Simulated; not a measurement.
# YSi (Cmcm): single point with PBE

Aim: the single point of YSi with PBE.

Program: an electronic-structure code. These are calculated values, not measurements. Logs are shortened: lines on timing, memory, paths and dates and some standing lists are left out, and cuts for length are marked.

**1. The structure**

Symmetry: Cmcm, No. 63, orthorhombic system. The conventional cell has a = 4.287 Å, b = 10.568 Å, c = 3.834 Å, α = 90.00°, β = 90.00°, γ = 90.00°. Y (site symmetry m2m) has 7 Si at 2.96 to 3.13 Å as nearest neighbours. Si (site symmetry m2m) is surrounded by 2 Si at 2.49 Å.

The cell is a database's computed one.

**2. Single point, PBE**

The input, input.yaml:

```yaml
crystal:
  lattice:
    - [2.1432990152, -5.2837738283, 0.0]
    - [2.1432990152, 5.2837738283, 0.0]
    - [0.0, 0.0, 3.83365494]
  atoms:
    - { symbol: "Y", position: [0.85937218, 0.14062782, 0.25] }
    - { symbol: "Y", position: [0.14062782, 0.85937218, 0.75] }
    - { symbol: Si, position: [0.57552388, 0.42447612, 0.25] }
    - { symbol: Si, position: [0.42447612, 0.57552388, 0.75] }
hamiltonian:
  xc: pbe
  pseudopotentials: { kind: paw }
kpoints:
  mp_grid: { grid: [7, 7, 7] }
scf:
  occupations: { method: fermi_dirac, width: 0.05 }
basis:
  ecutwfc: "500 eV"
output:
  forces: true
  stress: true
  eigenvalues: true
  write_density: true
  write_potential: true
  elf: true
  volumetric_format: npy
```

Potentials or basis: built-in PAW.

The run is started by

```sh
$ dft run input.yaml --threads 2 --pin off --max-ram 5120MiB --backend cpu --events-out ev --progress --plain --runs-dir out
```

Standard output:

```text
Warning: RAYON_NUM_THREADS=2 ignored (pool sized by the plan → 2); use --threads N
Engine: dft, aarch64-unknown-linux-gnu
Pseudopotentials: kind: paw
Pseudopotential: Y, paw, valence charge 11, recommended cutoff 420 eV (normal), Y.paw
Pseudopotential: Si, paw, valence charge 4, recommended cutoff 420 eV (normal), Si.paw
Functional definition: PBE
  parameter kappa = 0.804
  parameter beta = 0.06672455060314922
  exchange = pbe_x(kappa = kappa, mu = beta*pi^2/3)
  correlation = pbe_c(beta = beta)
Crystal: 4 atoms, lattice volume = 86.830 Å³
Basis set: ecut = 500 eV, 2205 PW (Γ), exchange–correlation on 90×90×60 points (8 copies of the dense FFT grid, shifted against one another)
Bands: 19, of which v1, the nominal top of the filled ones, is band 15 counted from 1 (14 counted from 0)
Symmetry: 8 space group operations
Space group: Cmcm (ITA 63), of the structure as read, at distance tolerance 4.4e-5 Å
k-points: 64 of 343
Non-local potential: Y, projectors of the file, l = 0: 3, l = 1: 2, l = 2: 2, l = 3: 1
Non-local potential: Si, projectors of the file, l = 0: 2, l = 1: 2, l = 2: 2
PAW form: soft (Blöchl's): semilocal exchange-correlation on the pseudo side does not see the compensation charge
PAW one-centre angular grid: Y, 590 points (default); XC on 64 Gauss nodes
PAW one-centre angular grid: Si, 110 points (default); XC on 64 Gauss nodes
Initial density: superposition of atomic densities (neutral atoms: chi_scale 0, normalization atom), corrected by the library's trained network
Initial wavefunctions: pseudopotential atomic-orbital guess
Functional: x = pbe(κ = 0.804, μ = 0.2195149727645171), c = pbe(β = 0.06672455060314922)
SCF iter   1: F=—  HF=-8972.405239 eV  |F-HF|=—  |Δ(HF+E_count)|=         —  Δρ=1.93e-3  dr2=3.88e-3  ethr=1.77e-3  ⟨swp⟩=6.0  Hψ=6357  notcnv=0
preconditioner: auto → Kerker (q_TF=auto, 2.285 Å⁻¹)  [metal: Δε(μ)=0.026 eV  Ē_g=5.573 eV  σ=0.050 eV  W_gap=0.13  n_scr=20 (ndim 8)  ℏωp=14.9 eV  f_vac=0.000  D(μ)=3.01/eV (n_scr^D=26)]
SCF iter   2: F=—  HF=-8972.404031 eV  |F-HF|=—  |Δ(HF+E_count)|=   1.21e-3  Δρ=1.16e-3  dr2=1.39e-3  ethr=1.29e-5  ⟨swp⟩=2.0  Hψ=2284  notcnv=0
SCF iter   3: F=—  HF=-8972.404124 eV  |F-HF|=—  |Δ(HF+E_count)|=   9.28e-5  Δρ=2.26e-4  dr2=9.36e-5  ethr=4.65e-6  ⟨swp⟩=2.7  Hψ=1629  notcnv=0
SCF iter   4: F=—  HF=-8972.404114 eV  |F-HF|=—  |Δ(HF+E_count)|=   9.80e-6  Δρ=9.87e-5  dr2=1.15e-5  ethr=3.12e-7  ⟨swp⟩=2.7  Hψ=1881  notcnv=0
SCF iter   5: F=—  HF=-8972.404112 eV  |F-HF|=—  |Δ(HF+E_count)|=   1.33e-6  Δρ=1.31e-5  dr2=2.14e-7  ethr=3.84e-8  ⟨swp⟩=2.8  Hψ=2048  notcnv=0
SCF iter   6: F=-8972.404112 eV  HF=-8972.404112 eV  |F-HF|=7.79e-10  |Δ(HF+E_count)|=   7.93e-9  Δρ=2.44e-6  dr2=3.44e-9  ethr=3.33e-10  ⟨swp⟩=9.1  Hψ=8140  notcnv=0
SCF 1 converged in 6 iterations: F = -8972.404112 eV  dr2 = 3.44e-9
SCF converged after 6 iterations
Free energy (F): -8972.404112 eV
Harris-Foulkes:  -8972.404112 eV  (|F-HF|=7.79e-10)
Internal energy: -8972.380586 eV  (E = F + TS)
E sigma→0 (E₀):  -8972.392349 eV
Entropy (-TS):   -0.023526 eV (-5.882 meV/atom)
Fermi energy:    10.517525 eV
--- Per-component energies (eV) ---
  E_band       = -174.165390
  E_kinetic    = 694.411332
  E_local      = -1188.349919  (includes V_loc(G=0)·N_el)
  E_nonlocal   = 150.525567
  E_hartree    = 387.921324
  E_xc         = -459.822755
  E_vxc        = -495.459632  (∫ρ·V_xc dr)
  E_paw        = -6676.045557  (= ΣΔE_a)
  E_vpaw       = -111.135310  (= ΣTr[D̂ρ^β])
  E_aug_tail   = 0.000016  (compensation charges beyond the density's cutoff)
  E_ewald      = -1881.020594
  E_smearing   = -0.023526  (= −TS)
  E_closure    = -0.000000  (closes the sum)
  Σ components = -8972.404112   (vs F -8972.404112, Δ=0.00e0)
--- Forces (eV/Å), atoms counted from 1 ---
  atom   1  Y      0.00000000    -0.02878597     0.00000000
  atom   2  Y      0.00000000     0.02878597     0.00000000
  atom   3  Si     0.00000000    -0.04716719     0.00000000
  atom   4  Si     0.00000000     0.04716719     0.00000000
  max |Σ_I F_I| component: 6.94e-18 eV/Å
--- Stress (GPa, compression-positive) ---
       -0.177424       0.000000       0.000000
        0.000000      -0.132756       0.000000
        0.000000       0.000000       0.293027
  P = ⅓ Tr σ = -0.0057 GPa (-0.057 kbar)
--- Band table (eV; the first three rows and the last of 64) ---
  k-point 0: bands = ["-31.7615", "-31.7022", "-12.0162", "-11.8311", "-11.7659", "-11.7547", "-11.6120", "-11.5922", "0.0843", "4.4995", "7.6729", "8.1176", "8.8186", "9.2275", "10.6981", "11.2343", "12.2550", "13.0659", "13.0740"]
  k-point 1: bands = ["-31.7567", "-31.7032", "-11.9933", "-11.8231", "-11.7927", "-11.7541", "-11.6376", "-11.6288", "0.2997", "4.5581", "7.4826", "7.8508", "8.0994", "10.2678", "10.4284", "10.5211", "11.9437", "12.7725", "13.0669"]
  k-point 2: bands = ["-31.7443", "-31.7072", "-11.9308", "-11.8478", "-11.8028", "-11.7549", "-11.7422", "-11.6778", "0.9233", "4.2634", "6.5969", "8.0915", "8.2569", "9.3701", "9.6710", "10.4809", "12.2536", "12.6204", "13.2286"]
  k-point 63: bands = ["-31.7238", "-31.7207", "-12.0217", "-12.0023", "-11.7913", "-11.7520", "-11.6538", "-11.6340", "2.1472", "3.3442", "6.1477", "7.2502", "8.6440", "9.0105", "10.0962", "10.6605", "11.7605", "12.4013", "12.5549"]
```

Wall time 4.1 s (2 threads of Arm Neoverse V2, shared host); peak memory 0.44 GiB.

Results:

* Free energy: -8972.4041 eV
* Pressure: 0.0 GPa
* Largest force: 0.047 eV/Å
* Band gap on the k mesh: none (metal or under the smearing width)

Forces on the atoms (eV/Å):
```
Y    0.000 -0.029  0.000
Y    0.000  0.029  0.000
Si   0.000 -0.047  0.000
Si   0.000  0.047  0.000
```
